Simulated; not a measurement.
The system is NbBr4.

```
Nb Br
1.0
     6.23697   -3.59105    0.00000
     6.23697    3.59105    0.00000
    -5.69610    0.00000    6.45905
Nb Br
2 8
Cartesian
  6.2370 2.0340 0.0000
  6.2370 -2.0340 0.0000
  -0.9302 0.0000 5.3675
  7.7080 0.0000 1.0916
  4.8276 1.6885 1.9789
  1.9502 1.6885 4.4801
  1.9502 -1.6885 4.4801
  4.8276 -1.6885 1.9789
  5.0764 0.0000 5.3119
  1.7015 0.0000 1.1471
```

```yaml
Program: an electronic-structure code
Task: single point
Functional: PBE
Potentials_or_basis: built-in PAW
Cutoff: "420 eV (not typed: the program's choice for these potentials)"
k_mesh: 5 × 5 × 4
Occupations: fermi-dirac, width 0.05 eV
Spin: no spin polarisation
```

On this cell: pressure 1.6 GPa; largest force 0.457 eV/Å; band gap on the k mesh 0.88 eV, indirect (least direct gap 0.99 eV).

The same run follows on a disturbed copy (atoms moved at random, drawn with an rms of 0.05 Å):

```
CELL_PARAMETERS angstrom
6.23697 -3.59105 0.00000
6.23697 3.59105 0.00000
-5.69610 0.00000 6.45905
ATOMIC_POSITIONS crystal
Nb 0.21979 0.77875 0.99844
Nb 0.78955 0.21730 0.00095
Br 0.30571 0.31506 0.83501
Br 0.68625 0.69612 0.16467
Br 0.30155 0.75419 0.30812
Br 0.23713 0.70947 0.69243
Br 0.71357 0.23803 0.69884
Br 0.76801 0.28881 0.31416
Br 0.77888 0.78368 0.82315
Br 0.21040 0.22127 0.17711
```

Q: What does the disturbed cell give?

A: The energy moves by +7.7 meV/atom; pressure 1.8 GPa; largest force 1.161 eV/Å; band gap on the k mesh 0.86 eV, indirect (least direct gap 0.91 eV).

Forces on the atoms (eV/Å):
```
Nb  -0.220  0.435  0.178
Nb  -1.057  0.309  0.367
Br  -0.171 -0.277 -0.021
Br   0.191 -0.271  0.083
Br   0.005  0.633  0.054
Br   0.135  0.453 -0.208
Br   0.268 -0.335 -0.532
Br   0.250 -0.436 -0.334
Br   0.443 -0.053  0.202
Br   0.157 -0.457  0.210
```

Stress tensor (GPa, compression positive):
```
 1.92 -0.39 -0.15
-0.39  1.35 -0.19
-0.15 -0.19  2.20
```

Caveats: odd divisions of the mesh miss points on the zone boundary, where band edges often lie, so the gap on the mesh can be too wide.

A k mesh can miss the band edges.

Of two timed runs behind this (PBE single point; inputs of 10 atoms), the shorter took 6 s of wall time and the longer 14 s, on 4 threads of Arm Neoverse V2. Launch command: `dft run input.yaml --threads 4 --pin off --max-ram 11264MiB --backend cpu --events-out ev --progress --plain --runs-dir out`. The hosts were shared, so the times are rough. The program was a development build.
